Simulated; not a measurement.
## In₂Se₃: computed properties

Computed with DFT PBE+D3(BJ), scalar-relativistic, plane waves, PAW.

Plane waves to 420 eV, a k mesh through Γ of 12×12×12 on the computed 5-atom cell and Gaussian smearing (0.10 eV); no spin polarisation.

The structure is relaxed at this level of theory with its symmetry kept. Whether it is the stable form of this composition wasn't checked.

```cif
data_structure
_symmetry_space_group_name_H-M 'R-3m:H'
_symmetry_Int_Tables_number 166
_cell_length_a 4.0168
_cell_length_b 4.0168
_cell_length_c 26.0715
_cell_angle_alpha 90.000
_cell_angle_beta 90.000
_cell_angle_gamma 120.000
_cell_volume 364.29
loop_
_atom_site_label
_atom_site_type_symbol
_atom_site_symmetry_multiplicity
_atom_site_Wyckoff_symbol
_atom_site_fract_x
_atom_site_fract_y
_atom_site_fract_z
_atom_site_occupancy
In1 In 6 c 0.33333 0.66667 0.87339 1
Se1 Se 6 c 0.66667 0.33333 0.73346 1
Se2 Se 3 a 0.00000 0.00000 0.00000 1
```

| Property | Result |
| --- | --- |
| Space group | R-3m (No. 166) |
| Volume per atom | 24.29 Å³ |
| Kohn–Sham band gap | none (metal) |
| Density of states at the Fermi level | 4.93 states/eV per cell |
| Löwdin character within 0.5 eV of the Fermi level | Se 4p 69 %, In 5p 22 % |
| Bader charges (e) | In (2 in the cell) 0.46, Se (2 in the cell) -0.43, Se (1 in the cell) -0.05 |

Cost: 1 run of about 6.1 core-minutes, on Intel Xeon Platinum 8488C (Sapphire Rapids) (shared hosts).